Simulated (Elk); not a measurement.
MgSe: band gap against volume per atom

All results are calculated (Elk 11.2.3 patched). All-electron APW+lo DFT of a crystal at fixed atoms; Kohn-Sham levels at symmetry points; band -1 is the highest filled and +1 the lowest empty one at that point, spin up along a +z start moment, with the sphere and l that carry most of the state.

Cell of the first row (space group F-43m, No. 216):
```
cell vectors (Å)
   0.0000     2.9083     2.9083
   2.9083     0.0000     2.9083
   2.9083     2.9083     0.0000
atoms (fractions of the cell vectors)
Mg  0.00000  0.00000  0.00000
Se  0.75000  0.75000  0.75000
```

Settings of every row: method all-electron APW+lo; functional PBE; relativity scalar; k mesh 7x7x7; filling fermi-dirac; smearing width 0.0136 eV; radius times cutoff 8; density cutoff 16 1/bohr; wave l max 10; potential l max 7; inner l max 3; radial mesh scale 2; empty states per atom 8; radial step 4; loop limit 120; point nuclei yes; added local orbitals Mg d.

Atom:
```csv
element,start moment (sign of the seed field),sphere radius (Å)
Mg,0,1.1324
Se,0,1.233
```

Limits: semilocal functionals tend to give too small a gap; no spin-orbit coupling, which shifts gaps with heavier elements (MgSe); the cell comes from a prototype or a list of computed structures and needn't be the stable phase.

```csv
row,volume per atom (Å³),band gap (eV),smallest direct gap on path (eV)
1,24.6,2.943,2.943
2,25.123,2.847,2.847
3,25.646,2.756,2.756
4,25.908,2.711,2.711
5,26.17,?,?
6,26.431,2.625,2.625
7,26.693,2.582,2.582
8,27.216,2.5,2.5
9,27.74,2.421,2.421
```

Question: what band gap should row 5 give?

Worked fit of band gap. Take t = volume per atom − 26, in Å³. The shown rows have t = -1.4, -0.877, -0.354, -0.092, 0.431, 0.693, 1.216, 1.74. Least squares give band gap = 2.6957 − 0.16808 × t + 0.0059 × t² eV; a straight line predicts inner rows, each left out in turn, worse (root mean square 0.0045 against 0.00052 eV). The rows lie off it by 0.000, -0.001, 0.000, 0.000, 0.001, 0.000, 0.000, 0.000. The withheld row has t = 0.17, so the fit gives 2.6957 − 0.16808 × (0.17) + 0.0059 × (0.17)² = 2.667 eV.

The calculation gave 2.667 eV. The fit meets it to the printed digit.

The other values of row 5: smallest direct gap on path 2.667 eV.

Time and hardware: 9 timed runs behind this (inputs of 2 atoms) took 31 to 71 s of wall time each (median 50 s), on one thread of Arm Neoverse N1 or Intel Xeon Platinum 8488C (Sapphire Rapids). Launch command: `OMP_NUM_THREADS=1 elk`. The hosts were shared, so the times are rough.
